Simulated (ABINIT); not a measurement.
Runs of ABINIT 10.8.3 (patched build) on HgS. Symmetry: F-43m, No. 216, cubic system. Conventional cell: a = 5.852 Å, b = 5.852 Å, c = 5.852 Å, α = 90.00°, β = 90.00°, γ = 90.00°. Hg (site symmetry -43m) is surrounded by 4 S at 2.53 Å. S (site symmetry -43m) is surrounded by 4 Hg at 2.53 Å. Measurements of this composition are mostly on another form, of space group No. 152.

```csv
task,level,potentials or basis,cell,k mesh,cutoff (eV),fine-grid cutoff,gap on the mesh (eV),pressure (GPa)
band structure,rPW86PBE,PseudoDojo NC SR PBE v0.4.1 standard,as given,8 × 8 × 8,898,-,none,(a)
single point,r2SCAN,JTH PAW PBE v2.0,as given,10 × 10 × 10,653,1251.72 eV,none,2.8
single point,LDA,PseudoDojo NC SR LDA v0.4.1 standard,cell relaxed,6 × 6 × 6,707,-,none,-
band structure,HCTH407,PseudoDojo NC SR PBE v0.4.1 standard,as given,8 × 8 × 8,898,-,none,6.1
```

Alike in all rows: no spin polarisation; smearing fermi-dirac 0.05 eV.

Problem. Estimate the missing entries.

Solution. (a) 7.4.

Caveats: the potentials were made for another functional, which shifts forces and pressure (some runs); spin-orbit coupling is left out, which moves the levels of the heavy elements (some runs); the PAW data sets were made with another functional, which shifts forces and pressure a little (some runs).

A k mesh can miss the band edges, and the runs leave out spin-orbit coupling on Hg.

A gap of «none» marks a metal or a gap under the smearing width.

The runs don't all hold the same shells in valence.

Runs at the PBE level aren't shown here.

Wall-clock times with 2 atoms in the input: LDA single point, 16 s; HCTH407 band structure, 3.3 min; rPW86PBE band structure, 3.7 min; r2SCAN single point, 4.4 min. They ran on one thread of Arm Neoverse V1 or Arm Neoverse V2. Launch command: `abinit run.abi > log 2>&1`. The times give a sense of scale, and aren't a controlled comparison. The hosts were shared, so the times are rough.
